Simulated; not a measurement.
Which way does KCl + LiF ⇌ KF + LiCl run?

Plane-wave DFT with scalar-relativistic PAW potentials, cutoff 420 eV, Γ-centred meshes chosen by cell and gap, Gaussian smearing with energies taken to zero width. Every cell was relaxed (cell and atoms) in a run of its own, within the symmetry of its start. Functional: PBE+D3(BJ).

Total energies hold large constants for each element; a whole number of eV per atom of each element is taken off below, which cancels in a balanced reaction.

```csv
compound,lowest structure computed,structures tried,V (Å³/atom),gap on mesh (eV),"E (eV per formula unit, common shift removed)"
KCl,Fm-3m,1,30.73,5.24,-4.6088
LiF,Fm-3m,1,8.00,9.27,-5.5260
KF,Fm-3m,1,19.11,6.17,-5.1126
LiCl,Fm-3m,2,15.97,6.66,-4.2947
```

Q: Work out the reaction energy at 0 K.

A: ΔE = E(KF) + E(LiCl) − E(KCl) − E(LiF) = 0.727 eV, or 70 kJ per mole of reaction (182 meV/atom). The left side is lower: K takes Cl and Li takes F. Pauling's electronegativities (K 0.82, Li 0.98; Cl 3.16, F 3.98) would pair K with F, the most ionic bond; the result goes the other way, so matching of sizes, lattice energies or covalent bonding outweigh it. The smaller cation ends with the smaller anion, the pairing that gives the greater sum of ionic lattice energies, which go as 1/(r₊ + r₋). All four are computed as solids; where they are solids at ordinary conditions entropy changes little. A lower structure that wasn't tried would shift the value, and mixed crystals may lie lower than either side.

Cost: 4 timed runs behind this (PBE+D3(BJ) cell relaxation; inputs of 2 atoms) took 1.3 to 5 s of wall time each, on 1 to 2 threads of various Arm Neoverse and Intel Xeon processors (where recorded). Launch command of the longest: `dft run input.yaml --threads 1 --pin off --max-ram 2560MiB --backend cpu --events-out ev --progress --plain --runs-dir out`. Some hosts were shared with other jobs. The program was a development build.
